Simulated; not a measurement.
The system is WS2.

```
CELL_PARAMETERS angstrom
1.57900 0.91164 6.16333
-1.57900 0.91164 6.16333
0.00000 -1.82327 6.16333
ATOMIC_POSITIONS crystal
W 0.00000 0.00000 0.00000
S 0.58100 0.58100 0.58100
S 0.75030 0.75030 0.75030
```

Measurements of this composition are mostly on another form, of space group No. 194.

Base run:

* Program: an electronic-structure code
* Functional: PBEsol
* Potentials or basis: all-electron LAPW, scalar-relativistic
* Cutoff: 265 eV (chosen from the basis error)
* Basis error allowed: 0.002 eV/atom
* k mesh: 10 × 10 × 10
* Occupations: fermi-dirac, width 0.05 eV
* Spin: no spin polarisation

Its results: band gap on the k mesh 1.02 eV, indirect (least direct gap 2.23 eV); pressure -0.6 GPa; largest force 0.599 eV/Å.

Task: The run is repeated on the same cell with these changes: functional from PBEsol to r2SCAN. What comes out?

Result: Band gap on the k mesh 1.18 eV, indirect (least direct gap 2.37 eV); pressure 2.6 GPa; largest force 0.621 eV/Å.

r2SCAN gives the wider gap, since meta-GGAs in the generalised Kohn-Sham scheme recover part of the derivative discontinuity.

Caveats: spin-orbit coupling is left out, which moves the levels of the heavy elements.

A k mesh can miss the band edges.

Wall time of the runs with 3 atoms in the input: PBEsol band structure, 54 s; r2SCAN band structure, 58 s. They ran on 2 threads of Arm Neoverse V2. Launch command: `dft run input.yaml --threads 2 --pin off --max-ram 8192MiB --backend cpu --events-out ev --progress --plain --runs-dir out`. Each time covers all that its run computed. The hosts were shared with other jobs. The program was a development build.
